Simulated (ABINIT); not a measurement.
# WO3 (P6/mmm) in ABINIT: reference runs

Aim: a first look at WO3 with PBE, on the cell as given.

Everything below comes from runs of ABINIT 10.8.3 (patched build). Logs are shortened: lines on timing, memory, paths and dates and some standing lists are left out, and cuts for length are marked. The log counts tension as positive stress, the text compression.

### Step 1. The crystal as given

Symmetry: P6/mmm, No. 191, hexagonal system. Conventional cell: a = 7.298 Å, b = 7.298 Å, c = 3.899 Å, α = 90.00°, β = 90.00°, γ = 120.00°. W (site symmetry mmm) has 6 O at 1.89 to 1.95 Å as nearest neighbours. Around O (site symmetry mm2) lie 2 W at 1.89 Å. O (site symmetry mmm) is surrounded by 2 W at 1.95 Å.

### Step 2. Single point, PBE

File run.abi:

```
# Pseudopotentials
pp_dirpath "./"
pseudos "W.GGA_PBE-JTH.xml, O.GGA_PBE-JTH.xml"

# Structure
acell 7.298 7.298 3.899 Angstrom
rprim
     1.0000000000     0.0000000000     0.0000000000
    -0.5000000000     0.8660254038     0.0000000000
     0.0000000000     0.0000000000     1.0000000000
ntypat 2
znucl 74 8
natom 12
typat 1 1 1 2 2 2 2 2 2 2 2 2
xred
     0.0000000000     0.5000000000     0.0000000000
     0.5000000000     0.5000000000     0.0000000000
     0.5000000000     0.0000000000     0.0000000000
     0.4240000000     0.2120000000     0.0000000000
     0.2120000000     0.7880000000     0.0000000000
     0.7880000000     0.5760000000     0.0000000000
     0.5760000000     0.7880000000     0.0000000000
     0.7880000000     0.2120000000     0.0000000000
     0.2120000000     0.4240000000     0.0000000000
     0.0000000000     0.5000000000     0.5000000000
     0.5000000000     0.5000000000     0.5000000000
     0.5000000000     0.0000000000     0.5000000000

# Plane-wave basis
ecut 625.861884 eV
pawecutdg 45.0
pawxcdev 0
pawovlp 30

# k points
kptopt 1
ngkpt 4 4 7
nshiftk 1
shiftk 0.0 0.0 0.0

# Exchange and correlation
ixc 11

# Bands and occupations
nband 58
occopt 3
tsmear 0.05 eV

# SCF cycle
nstep 100
tolvrs 1.0e-9

# Output
iomode 3
prtwf 0
prtden 0
prteig 0
prtebands 0
enunit 1
```

Potentials or basis: JTH PAW PBE v2.0.

Command:

```sh
$ abinit run.abi > log 2>&1
```

run.abo:

```text
.Version 10.8.3 of ABINIT
 Symmetries : space group P6/m m m (#191); Bravais hP (primitive hexag.)
================================================================================
 Values of the parameters that define the memory need of the present run
     intxc =       0    ionmov =       0      iscf =      17    lmnmax =      18
     lnmax =       6     mgfft =      60  mpssoang =       3    mqgrid =    3607
     natom =      12  nloc_mem =       2    nspden =       1   nspinor =       1
    nsppol =       1      nsym =      24    n1xccc =       1    ntypat =       2
    occopt =       3   xclevel =       2
       mpw =        6430          nfft =      115200          nkpt =          16
 PAW method is used; the additional fine FFT grid is defined by:
   mgfftf=        90    nfftf =    388800
================================================================================
================================================================================

--------------------------------------------------------------------------------
------------- Echo of variables that govern the present computation ------------
--------------------------------------------------------------------------------
 -outvars: echo values of preprocessed input variables --------
            acell      1.3791221267E+01  1.3791221267E+01  7.3680421649E+00 Bohr
              amu      1.83850000E+02  1.59994000E+01
             ecut      2.30000000E+01 Hartree
           enunit           1
              ixc          11
         kptrlatt        4    0    0      0    4    0      0    0    7
          kptrlen      5.15762952E+01
            natom          12
            nband          58
            ngfft          60      60      32
          ngfftdg          90      90      48
             nkpt          16
            nstep         100
             nsym          24
           ntypat           2
           occopt           3
        pawecutdg      4.50000000E+01 Hartree
          pawovlp      3.0000000000E+01
         pawxcdev           0
           prtden           0
        prtebands           0
           prteig           0
            prtwf           0
            rprim      1.0000000000E+00  0.0000000000E+00  0.0000000000E+00
                      -5.0000000000E-01  8.6602540380E-01  0.0000000000E+00
                       0.0000000000E+00  0.0000000000E+00  1.0000000000E+00
          spgroup         191
           tolvrs      1.00000000E-09
           tsmear      1.83746611E-03 Hartree
            typat      1  1  1  2  2  2  2  2  2  2  2  2
           useylm           1
           xangst     -1.8245000000E+00  3.1601266985E+00  0.0000000000E+00
                       1.8245000000E+00  3.1601266985E+00  0.0000000000E+00
                       3.6490000000E+00  0.0000000000E+00  0.0000000000E+00
                       2.3207640000E+00  1.3398937201E+00  0.0000000000E+00
                      -1.3282360000E+00  4.9803596768E+00  0.0000000000E+00
                       3.6490000000E+00  3.6404659566E+00  0.0000000000E+00
                       1.3282360000E+00  4.9803596768E+00  0.0000000000E+00
                       4.9772360000E+00  1.3398937201E+00  0.0000000000E+00
                       4.7886297871E-17  2.6797874403E+00  0.0000000000E+00
                      -1.8245000000E+00  3.1601266985E+00  1.9495000000E+00
                       1.8245000000E+00  3.1601266985E+00  1.9495000000E+00
                       3.6490000000E+00  0.0000000000E+00  1.9495000000E+00
            xcart     -3.4478053167E+00  5.9717739833E+00  0.0000000000E+00
                       3.4478053167E+00  5.9717739833E+00  0.0000000000E+00
                       6.8956106334E+00  0.0000000000E+00  0.0000000000E+00
                       4.3856083629E+00  2.5320321689E+00  0.0000000000E+00
                      -2.5100022706E+00  9.4115157976E+00  0.0000000000E+00
                       6.8956106334E+00  6.8794836287E+00  0.0000000000E+00
                       2.5100022706E+00  9.4115157976E+00  0.0000000000E+00
                       9.4056129040E+00  2.5320321689E+00  0.0000000000E+00
                       9.0491988159E-17  5.0640643378E+00  0.0000000000E+00
                      -3.4478053167E+00  5.9717739833E+00  3.6840210825E+00
                       3.4478053167E+00  5.9717739833E+00  3.6840210825E+00
                       6.8956106334E+00  0.0000000000E+00  3.6840210825E+00
             xred     -1.5110277470E-17  5.0000000000E-01  0.0000000000E+00
                       5.0000000000E-01  5.0000000000E-01  0.0000000000E+00
                       5.0000000000E-01  0.0000000000E+00  0.0000000000E+00
                       4.2400000000E-01  2.1200000000E-01  0.0000000000E+00
                       2.1200000000E-01  7.8800000000E-01  0.0000000000E+00
                       7.8800000000E-01  5.7600000000E-01  0.0000000000E+00
                       5.7600000000E-01  7.8800000000E-01  0.0000000000E+00
                       7.8800000000E-01  2.1200000000E-01  0.0000000000E+00
                       2.1200000000E-01  4.2400000000E-01  0.0000000000E+00
                      -1.5110277470E-17  5.0000000000E-01  5.0000000000E-01
                       5.0000000000E-01  5.0000000000E-01  5.0000000000E-01
                       5.0000000000E-01  0.0000000000E+00  5.0000000000E-01
            znucl       74.00000    8.00000

[... 196 lines left out ...]
    7      1.32823600000000     4.98035967678273     0.00000000000000
    8      4.97723600000000     1.33989372014967     0.00000000000000
    9      0.00000000000000     2.67978744029934     0.00000000000000
   10     -1.82450000000000     3.16012669846620     1.94950000000000
   11      1.82450000000000     3.16012669846620     1.94950000000000
   12      3.64900000000000     0.00000000000000     1.94950000000000

 cartesian forces (hartree/bohr) at end:
    1      0.00000000000000     0.00000000000000    -0.00000000000000
    2      0.00000000000000     0.00000000000000    -0.00000000000000
    3      0.00000000000000     0.00000000000000    -0.00000000000000
    4     -0.00248261131650    -0.00143333631185    -0.00000000000000
    5     -0.00248261131650     0.00143333631185    -0.00000000000000
    6      0.00000000000000     0.00286667262370    -0.00000000000000
    7      0.00248261131650     0.00143333631185    -0.00000000000000
    8      0.00248261131650    -0.00143333631185    -0.00000000000000
    9      0.00000000000000    -0.00286667262370    -0.00000000000000
   10      0.00000000000000     0.00000000000000    -0.00000000000000
   11      0.00000000000000     0.00000000000000    -0.00000000000000
   12      0.00000000000000     0.00000000000000    -0.00000000000000
 frms,max,avg= 1.1703142E-03 2.8666726E-03   0.000E+00  0.000E+00  0.000E+00 h/b

 cartesian forces (eV/Angstrom) at end:
    1      0.00000000000000     0.00000000000000    -0.00000000000000
    2      0.00000000000000     0.00000000000000    -0.00000000000000
    3      0.00000000000000     0.00000000000000    -0.00000000000000
    4     -0.12766100672108    -0.07370511659411    -0.00000000000000
    5     -0.12766100672108     0.07370511659411    -0.00000000000000
    6      0.00000000000000     0.14741023318822    -0.00000000000000
    7      0.12766100672108     0.07370511659411    -0.00000000000000
    8      0.12766100672108    -0.07370511659411    -0.00000000000000
    9      0.00000000000000    -0.14741023318822    -0.00000000000000
   10      0.00000000000000     0.00000000000000    -0.00000000000000
   11      0.00000000000000     0.00000000000000    -0.00000000000000
   12      0.00000000000000     0.00000000000000    -0.00000000000000
 frms,max,avg= 6.0179976E-02 1.4741023E-01   0.000E+00  0.000E+00  0.000E+00 e/A
 length scales= 13.791221266875 13.791221266875  7.368042164914 bohr
              =  7.298000000000  7.298000000000  3.899000000000 angstroms
 Fermi (or HOMO) energy (eV) =   1.00190   Average Vxc (eV)=  -9.00550
 Eigenvalues (   eV  ) for nkpt=  16  k points:
 kpt#   1, nband= 58, wtk=  0.00893, kpt=  0.0000  0.0000  0.0000 (reduced coord)
 -74.25554  -74.25316  -74.25316  -38.53485  -38.52305  -38.52305  -38.43863  -38.39782
 -38.39782  -38.34180  -38.33415  -38.33415  -17.94692  -17.42852  -17.42852  -16.70832
 -16.70832  -16.69101  -15.94958  -15.86606  -15.86606   -6.49939   -6.31264   -6.31264
  -5.14651   -3.25381   -3.04122   -3.04122   -2.58254   -2.23517   -2.14594   -2.11139
  -2.11139   -1.89360   -1.89360   -1.79910   -1.79910   -0.94962   -0.94962   -0.81058
  -0.63390   -0.63390   -0.55486   -0.55486   -0.38433   -0.23850   -0.19558   -0.19558
   1.28029    1.39423    1.39423    3.11003    3.11003    4.76380    4.87051    4.87051
   5.02317    6.53991
 prteigrs : prtvol=0 or 1, do not print more k-points.

--- !EnergyTerms
iteration_state     : {dtset: 1, }
comment             : Components of total free energy in Hartree
kinetic             :  8.76139754779798E+01
hartree             :  1.49837663415512E+02
xc                  : -4.93153884473182E+01
Ewald energy        : -1.79535367266318E+02
psp_core            :  1.44395052971652E+01
local_psp           : -3.96788386605430E+02
PAW spherical_terms :  2.10773143959818E+01
internal            : -3.52670683732427E+02
'-kT*entropy'       : -6.84282207788763E-06
total_energy        : -3.52670690575249E+02
total_energy_eV     : -9.59665837887995E+03
...

--- !EnergyTermsDC
iteration_state     : {dtset: 1, }
comment             : '"Double-counting" decomposition of free energy'
band_energy         : -5.78389522342735E+01
Ewald energy        : -1.79535367266318E+02
psp_core            :  1.44395052971652E+01
xc_dc               : -1.52209565628246E+02
PAW spherical_terms :  2.24736871259480E+01
internal            : -3.52670692705724E+02
'-kT*entropy'       : -6.84282207788763E-06
total_energy_dc     : -3.52670699548546E+02
total_energy_dc_eV  : -9.59665862305580E+03
...

--- !EnergyTermsWithPAWCore
iteration_state     : {dtset: 1, }
comment             : 'Components of total free energy, including PAW core contributions'
Total energy        : -4.91063775984383E+04
Total energy DC     : -4.91063776074116E+04
Total energy (eV)   : -1.33625260797209E+06
Total energy DC (eV): -1.33625260821627E+06
...

 Cartesian components of stress tensor (hartree/bohr^3)
  sigma(1 1)= -3.56256143E-04  sigma(3 2)=  0.00000000E+00
  sigma(2 2)= -3.56256144E-04  sigma(3 1)=  0.00000000E+00
  sigma(3 3)=  2.77091940E-04  sigma(2 1)=  0.00000000E+00

-Cartesian components of stress tensor (GPa)         [Pressure=  4.2702E+00 GPa]
- sigma(1 1)= -1.04814176E+01  sigma(3 2)=  0.00000000E+00
- sigma(2 2)= -1.04814176E+01  sigma(3 1)=  0.00000000E+00
- sigma(3 3)=  8.15232634E+00  sigma(2 1)=  0.00000000E+00

== END DATASET(S) ==============================================================
================================================================================

 -outvars: echo values of variables after computation  --------
            acell      1.3791221267E+01  1.3791221267E+01  7.3680421649E+00 Bohr
           etotal     -3.5267069955E+02
            fcart      3.6140072416E-20  3.6140072416E-20 -0.0000000000E+00
                       3.6140072416E-20  3.6140072416E-20 -0.0000000000E+00
                       3.6140072416E-20  3.6140072416E-20 -0.0000000000E+00
                      -2.4826113165E-03 -1.4333363118E-03 -0.0000000000E+00
                      -2.4826113165E-03  1.4333363118E-03 -0.0000000000E+00
                       3.6140072416E-20  2.8666726237E-03 -0.0000000000E+00
                       2.4826113165E-03  1.4333363118E-03 -0.0000000000E+00
                       2.4826113165E-03 -1.4333363118E-03 -0.0000000000E+00
                       3.6140072416E-20 -2.8666726237E-03 -0.0000000000E+00
                       3.6140072416E-20  3.6140072416E-20 -0.0000000000E+00
                       3.6140072416E-20  3.6140072416E-20 -0.0000000000E+00
                       3.6140072416E-20  3.6140072416E-20 -0.0000000000E+00
            rprim      1.0000000000E+00  0.0000000000E+00  0.0000000000E+00
                      -5.0000000000E-01  8.6602540380E-01  0.0000000000E+00
                       0.0000000000E+00  0.0000000000E+00  1.0000000000E+00
           strten     -3.5625614346E-04 -3.5625614388E-04  2.7709194035E-04
                       0.0000000000E+00  0.0000000000E+00  0.0000000000E+00
           xangst     -1.8245000000E+00  3.1601266985E+00  0.0000000000E+00
                       1.8245000000E+00  3.1601266985E+00  0.0000000000E+00
                       3.6490000000E+00  0.0000000000E+00  0.0000000000E+00
                       2.3207640000E+00  1.3398937201E+00  0.0000000000E+00
                      -1.3282360000E+00  4.9803596768E+00  0.0000000000E+00
                       3.6490000000E+00  3.6404659566E+00  0.0000000000E+00
                       1.3282360000E+00  4.9803596768E+00  0.0000000000E+00
                       4.9772360000E+00  1.3398937201E+00  0.0000000000E+00
                       4.7886297871E-17  2.6797874403E+00  0.0000000000E+00
                      -1.8245000000E+00  3.1601266985E+00  1.9495000000E+00
                       1.8245000000E+00  3.1601266985E+00  1.9495000000E+00
                       3.6490000000E+00  0.0000000000E+00  1.9495000000E+00
             xred     -1.5110277470E-17  5.0000000000E-01  0.0000000000E+00
                       5.0000000000E-01  5.0000000000E-01  0.0000000000E+00
                       5.0000000000E-01  0.0000000000E+00  0.0000000000E+00
                       4.2400000000E-01  2.1200000000E-01  0.0000000000E+00
                       2.1200000000E-01  7.8800000000E-01  0.0000000000E+00
                       7.8800000000E-01  5.7600000000E-01  0.0000000000E+00
                       5.7600000000E-01  7.8800000000E-01  0.0000000000E+00
                       7.8800000000E-01  2.1200000000E-01  0.0000000000E+00
                       2.1200000000E-01  4.2400000000E-01  0.0000000000E+00
                      -1.5110277470E-17  5.0000000000E-01  5.0000000000E-01
                       5.0000000000E-01  5.0000000000E-01  5.0000000000E-01
                       5.0000000000E-01  0.0000000000E+00  5.0000000000E-01
 Calculation completed.
```

It took 7.7 min on 1 thread of Arm Neoverse V2, shared host; peak memory 0.35 GiB.

What came out:

| Property | Result |
| --- | --- |
| Free energy | -9596.6586 eV |
| Pressure | 4.3 GPa |
| Largest force | 0.147 eV/Å |
| Band gap on the k mesh | 0.65 eV, indirect (least direct gap 1.48 eV) |

Forces in eV/Å, atoms in the order of the input:
```
W    0.000  0.000  0.000
W    0.000  0.000  0.000
W    0.000  0.000  0.000
O   -0.128 -0.074  0.000
O   -0.128  0.074  0.000
O    0.000  0.147  0.000
O    0.128  0.074  0.000
O    0.128 -0.074  0.000
O    0.000 -0.147  0.000
O    0.000  0.000  0.000
O    0.000  0.000  0.000
O    0.000  0.000  0.000
```

Stress tensor (GPa, compression positive):
```
10.48  0.00  0.00
 0.00 10.48  0.00
 0.00  0.00 -8.15
```

Levels at points of the mesh, in eV from the valence-band top:
```tsv
k point	band 45	band 46	band 47	band 48	band 49	band 50	band 51	band 52
(0.00, 0.00, 0.00)	-1.02	-0.87	-0.83	-0.83	0.65	0.76	0.76	2.48
(0.50, 0.00, 0.00)	-1.11	-0.85	-0.82	-0.76	0.72	2.62	2.69	2.70
```

Caveat: spin-orbit coupling is left out, which moves the levels of the heavy elements; an odd mesh through Γ misses points on the zone boundary, where band edges often lie; the atomic spheres overlap. PBE gaps usually lie below the measured ones, often by a third to a half.
